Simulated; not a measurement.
Method: DFT PBE+D3(BJ), scalar-relativistic, plane waves, PAW.

Structure of TaNi2Te3:

```yaml
crystal:
  lattice:
    - [7.38176, 0.00000, 0.19217]
    - [0.00000, 3.67236, 0.00000]
    - [-3.11578, 0.00000, 9.51321]
  atoms:
    - { symbol: Ta, position: [0.20950, 0.75000, 0.70155] }
    - { symbol: Ta, position: [0.79050, 0.25000, 0.29845] }
    - { symbol: Ni, position: [0.59853, 0.75000, 0.09133] }
    - { symbol: Ni, position: [0.40147, 0.25000, 0.90867] }
    - { symbol: Ni, position: [0.95537, 0.25000, 0.57039] }
    - { symbol: Ni, position: [0.04463, 0.75000, 0.42961] }
    - { symbol: Te, position: [0.04111, 0.25000, 0.83815] }
    - { symbol: Te, position: [0.95889, 0.75000, 0.16185] }
    - { symbol: Te, position: [0.41317, 0.25000, 0.16631] }
    - { symbol: Te, position: [0.58683, 0.75000, 0.83369] }
    - { symbol: Te, position: [0.71093, 0.75000, 0.49710] }
    - { symbol: Te, position: [0.28907, 0.25000, 0.50290] }
```

Plane waves to 420 eV, a k mesh through Γ of 6×10×4 on the computed 12-atom cell and Gaussian smearing (0.10 eV); no spin polarisation.

Levels along Γ–Z–D–B–Γ–A–E–Z–C2–Y2–Γ, in eV from the Fermi level, sorted by energy at each point. Points in fractions of the primitive reciprocal vectors: Γ (0.000 0.000 0.000), Z (0.000 0.500 0.000), D (0.000 0.500 0.500), B (0.000 0.000 0.500), A (-0.500 0.000 0.500), E (-0.500 0.500 0.500), C2 (-0.500 0.500 0.000), Y2 (-0.500 0.000 0.000).
```
point k (1/Å, with 2π) band 93  band 94  band 95  band 96  band 97  band 98  band 99
    Γ             0.000    -0.45    -0.17     0.04     0.06     0.29     0.73     0.78
    -             0.171    -0.53    -0.37    -0.23     0.10     0.55     0.59     0.89
    -             0.342    -0.55    -0.50    -0.22    -0.19    -0.03     0.35     0.94
    -             0.513    -0.76    -0.60    -0.48    -0.44    -0.26    -0.12     1.22
    -             0.684    -1.00    -0.79    -0.75    -0.66    -0.45    -0.39     1.31
    Z             0.856    -1.01    -1.01    -0.65    -0.65    -0.59    -0.59     1.39
    -             0.921    -1.02    -1.02    -0.69    -0.69    -0.54    -0.54     1.40
    -             0.987    -1.02    -1.02    -0.72    -0.72    -0.46    -0.46     1.41
    -             1.052    -1.02    -1.02    -0.73    -0.73    -0.39    -0.39     1.41
    -             1.117    -1.02    -1.02    -0.74    -0.74    -0.34    -0.34     1.41
    D             1.183    -1.02    -1.02    -0.74    -0.74    -0.33    -0.33     1.41
    -             1.354    -0.86    -0.77    -0.75    -0.68    -0.45    -0.17     1.34
    -             1.525    -0.72    -0.68    -0.49    -0.28    -0.24    -0.14     1.05
    -             1.696    -0.55    -0.41    -0.27    -0.26     0.06     0.07     0.66
    -             1.867    -0.45    -0.33    -0.08    -0.04     0.09     0.21     0.77
    B             2.038    -0.51    -0.43    -0.12    -0.09     0.20     0.49     0.95
    -             2.104    -0.51    -0.38    -0.12    -0.11     0.22     0.52     0.93
    -             2.170    -0.48    -0.28    -0.14    -0.07     0.26     0.59     0.88
    -             2.235    -0.45    -0.23    -0.06    -0.02     0.28     0.67     0.83
    -             2.300    -0.45    -0.19     0.02     0.03     0.29     0.72     0.79
    Γ             2.366    -0.45    -0.17     0.04     0.06     0.29     0.73     0.78
    -             2.460    -0.49    -0.20     0.04     0.04     0.21     0.68     0.76
    -             2.554    -0.50    -0.29    -0.03     0.04     0.09     0.62     0.70
    -             2.648    -0.51    -0.41    -0.09     0.04     0.06     0.56     0.62
    -             2.742    -0.53    -0.48    -0.11     0.01     0.08     0.50     0.54
    A             2.836    -0.53    -0.50    -0.11     0.00     0.09     0.48     0.51
    -             3.007    -0.61    -0.55    -0.35    -0.32     0.21     0.69     0.83
    -             3.179    -0.68    -0.64    -0.37    -0.25     0.09     0.24     1.07
    -             3.350    -0.80    -0.75    -0.33    -0.31    -0.27    -0.08     0.98
    -             3.521    -1.00    -0.98    -0.56    -0.46    -0.16    -0.09     1.01
    E             3.692    -1.15    -1.15    -0.58    -0.58    -0.08    -0.08     1.08
    -             3.786    -1.14    -1.14    -0.59    -0.59    -0.13    -0.13     1.09
    -             3.880    -1.12    -1.12    -0.60    -0.60    -0.27    -0.27     1.15
    -             3.974    -1.08    -1.08    -0.62    -0.62    -0.43    -0.43     1.24
    -             4.068    -1.03    -1.03    -0.64    -0.64    -0.55    -0.55     1.34
    Z             4.162    -1.01    -1.01    -0.65    -0.65    -0.59    -0.59     1.39
    -             4.251    -1.01    -1.01    -0.68    -0.68    -0.55    -0.55     1.33
    -             4.340    -1.01    -1.01    -0.72    -0.72    -0.45    -0.45     1.21
    -             4.428    -1.01    -1.01    -0.76    -0.76    -0.35    -0.35     1.10
    -             4.517    -1.01    -1.01    -0.81    -0.81    -0.25    -0.25     1.02
   C2             4.606    -1.00    -1.00    -0.83    -0.83    -0.22    -0.22     0.98
    -             4.777    -1.01    -0.94    -0.90    -0.53    -0.37    -0.12     1.00
    -             4.948    -0.94    -0.83    -0.76    -0.57    -0.13    -0.02     1.06
    -             5.119    -0.82    -0.66    -0.61    -0.46     0.11     0.18     0.88
    -             5.290    -0.73    -0.56    -0.23    -0.14     0.09     0.27     0.97
   Y2             5.462    -0.63    -0.50    -0.44    -0.22     0.36     0.38     1.05
    -             5.550    -0.50    -0.49    -0.45    -0.19     0.30     0.44     1.00
    -             5.639    -0.49    -0.47    -0.34    -0.12     0.24     0.54     0.92
    -             5.728    -0.49    -0.46    -0.15    -0.04     0.17     0.63     0.84
    -             5.817    -0.46    -0.26     0.01     0.05     0.17     0.70     0.79
    Γ             5.906    -0.45    -0.17     0.04     0.06     0.29     0.73     0.78
```

Spin-orbit coupling is left out, which matters for the bands of heavy elements.

A ferromagnetic start lost its moments in a first run, so spin was left out; other magnetic orders weren't tried.

Cost: 1 run of about 16 core-minutes, on Arm Neoverse V1 (shared hosts).